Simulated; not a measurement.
**Charge transition levels of the C interstitial in ZrO2, term by term**

Method: DFT PBE, scalar-relativistic, plane waves, PAW. Run with 420 eV cutoff, 2×2×2 k-mesh, shifted by half a step, Gaussian smearing of 0.01 eV, collinear spin in charge +1, +3 alone.

Host crystal, relaxed:

```
CELL_PARAMETERS angstrom
5.32379 0.00000 0.00000
0.00000 5.09810 0.00000
0.00000 0.00000 5.12797
ATOMIC_POSITIONS crystal
Zr 0.03060 0.73424 0.74990
Zr 0.53060 0.26576 0.74990
Zr 0.96940 0.26576 0.24990
Zr 0.46940 0.73424 0.24990
O 0.22600 0.46540 0.50149
O 0.36446 0.93496 0.60461
O 0.86446 0.06504 0.60461
O 0.72600 0.53460 0.50149
O 0.13554 0.93496 0.10461
O 0.77400 0.53460 0.00149
O 0.63554 0.06504 0.10461
O 0.27400 0.46540 0.00149
```

The C interstitial was set at (0.167, 0.208, 0.750) of the host cell, in a supercell of 48 sites (557 Å³), relaxed at fixed cell in each charge q. In charges +3, +2, +1, 0 some atom moved by up to 0.7 Å, so the relaxed defect can differ in kind from the start: near the site, 1 O at 1.85 Å, 1 O at 1.90 Å, 1 O at 1.92 Å, 1 O at 1.93 Å, 1 Zr at 1.96 Å became 1 O at 1.36 Å, 1 O at 1.38 Å, 1 O at 1.40 Å (charge +3); 2 O at 1.33 Å (charge +2); 2 O at 1.40 Å (charge +1); 1 O at 1.46 Å, 1 O at 1.48 Å (charge 0). The host's Kohn–Sham gap is 3.85 eV and its static dielectric constant 29.0 (mean). For each charge: the supercell's free energy over the neutral one with q electrons exchanged at the valence band top, F(q) − F(0) + qE_v; the image-charge term; and the term that aligns the potential far from the defect with the host's.

```
 q F(q) − F(0) + qE_v (eV) image charge (eV) alignment (eV)
+3                   -6.758              0.791           0.419
+2                   -4.776              0.352           0.351
+1                   -2.261              0.088           0.208
 0                    0.000              0.000           0.000
```

Problem. Add the terms and find the levels between neighbouring charges, ε(q/q′) = [A(q′) − A(q)]/(q − q′), with and without the two corrections.

Solution. A(q): -5.548 eV for +3, -4.074 eV for +2, -1.965 eV for +1, 0.000 eV for 0.
| level | corrected (eV over E_v) | uncorrected (eV) |
| --- | --- | --- |
| (+3/+2) | 1.47 | 1.98 |
| (+2/+1) | 2.11 | 2.52 |
| (+1/0) | 1.97 | 2.26 |

As a check, a point charge in a simple cubic cell of this volume has q²αe²/(2εL) = 0.086 q² eV (e² = 14.40 eV Å, α = 2.837, L = 8.23 Å); the shape of the real cell and the anisotropy of ε can change it somewhat. The term grows as q², so it pushes donor levels down and acceptor levels up. The program doubts the alignment for q = +3, +2, +1, so levels beside it are uncertain by about that term.

Problem. Which of these charges is lowest with the Fermi level at the valence band top, at mid-gap and at the conduction band bottom?

Solution. The line A(q) + qE_F that lies lowest gives the charge: +3 at E_F = 0.00 eV, +2 at E_F = 1.93 eV, 0 at E_F = 3.85 eV. The level (+2/+1) lies above (+1/0), so charge +1 is never the lowest: a negative-U pattern, with a direct (+2/0) level at 2.04 eV. Charges beyond those computed could lie lower near the band edges.

Problem. The neutral defect forms at 6.36 eV with atoms taken from and returned to the elements. What are the formation energies at those three Fermi levels, and what share of sites would hold the defect at 1200 K with E_F at mid-gap, if the host still stood at that temperature?

Solution. E_f = E_f(0) + A(q) + qE_F = 0.81, 6.13, 6.36 eV. In the dilute limit the share is exp(−E_f/k_BT) = exp(−6.135/0.1034) = 1.7×10⁻²⁶, leaving out degeneracy and vibrational entropy. This is the C-rich limit; a poorer supply of C, or a competing compound of it, raises E_f. The small cell and the narrow Kohn–Sham gap leave errors of tenths of an eV or more, which change the share by orders of magnitude.

The carbon interstitial acts as a deep donor over the charges computed, with its (+2/0) level near the middle of the gap. From neutral to +2 the shortest C–O distances contract from 1.46 and 1.48 Å to 1.33 Å, which suggests that the electrons leave carbon-centred states with C–O antibonding character, oxidising the carbon and strengthening its bonds to oxygen. The +3 state breaks this trend, with distances of 1.36 to 1.40 Å to a larger set of close oxygens.

Lattice relaxation of this kind can outweigh the repulsion between two electrons and so probably drives the negative-U pattern. The inversion also appears without the corrections, but its corrected margin is small against the alignment terms, so the instability of +1 remains tentative, as does the preference for +2 over neutral at mid-gap. Allowing spin polarisation in the neutral and +2 states could only lower their energies and would therefore reinforce the inversion. Charge +4, formally carbonate-like tetravalent carbon, is the natural competitor to the odd-electron +3 state at low Fermi level.

Time and hardware: 8 of the runs behind this (inputs of 2 to 49 atoms) took 2.5 s to 16 min of wall time each (median 3.2 min), on 1 to 4 threads of Arm Neoverse V2 or Intel Xeon Platinum 8375C (Ice Lake), where recorded. For example: PBE single point (48 atoms), 19 s on 4 threads; PBE relaxation (4 runs, 49 atoms), 5.7 to 16 min each on 4 threads. Launch command of the longest: `dft run input.yaml --threads 4 --pin off --max-ram 10240MiB --backend cpu --events-out ev --progress --plain --runs-dir out`. Each time covers all that its run computed. Some machines were shared, so the times are rough. The program was a development build.
